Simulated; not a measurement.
## Mo₃S₄: field gradients at two levels of theory

Cell: a COD entry, ions relaxed with PBE at fixed cell.

Space group R-3:H (No. 148); a = 9.2000, c = 10.8800 Å, γ = 120.00°.

```csv
site,Wyckoff,site symmetry,x,y,z
Mo,18f,1,0.8225,0.8385,0.3894
S7,6c,3.,0.0000,0.0000,0.2194
S9,18f,1,0.9690,0.6825,0.4182
```

One atom of each set is listed; the run and its k-mesh use a cell of 14 atoms with edges of 6.43, 6.43, 6.43 Å.

First run. The numbers come from a DFT calculation (PBE, plane waves and PAW, scalar-relativistic, 420 eV cutoff, Γ-centred 6×6×6 k-points, Fermi–Dirac smearing 0.05 eV).

```json
{"site": "Mo", "V_zz (10²¹ V/m²)": "2.38", "η": "0.61"}
{"site": "S7", "V_zz (10²¹ V/m²)": "-1.19", "η": "0.00"}
{"site": "S9", "V_zz (10²¹ V/m²)": "-4.26", "η": "0.88"}
```

Second run. The same atoms and settings, except that the functional is LDA.

(1) What does the second run give?

## Answers

(1) 

```tsv
site	V_zz	η	change of V_zz
Mo	2.47	0.68	+0.09
S7	-1.28	0.00	-0.09
S9	-4.03	0.95	+0.23
```

The largest change of V_zz is on S9, from -4.26 to -4.03. In per cent, |V_zz| changes by +4 on Mo, -5 on S (all sites that start above 2).

The run finds no gap above 0.1 eV (a metal, or nearly one), so the gradients can move by 10 % or more with the k-mesh. Without spin–orbit coupling (the program notes it for Mo) the gradients can shift by some per cent, and by up to a factor of two, as the program warns.
For the second run: At this cell the LDA pressure is -5 GPa, so with LDA the cell would shrink if it were relaxed. The largest force is 0.5 eV/Å, so the atoms aren't at the calculated equilibrium and relaxing them would move these values.

Time and hardware: of two timed runs behind this (inputs of 14 atoms), the shorter needed 29 s of wall time and the longer 46 s, on 4 threads of Intel Xeon Platinum 8259CL (Skylake/Cascade Lake). Launch command: `dft run input.yaml --threads 4 --pin off --max-ram 8192MiB --backend cpu --events-out ev --progress --plain --runs-dir out`. The hosts were shared with other jobs. The program was a development build.
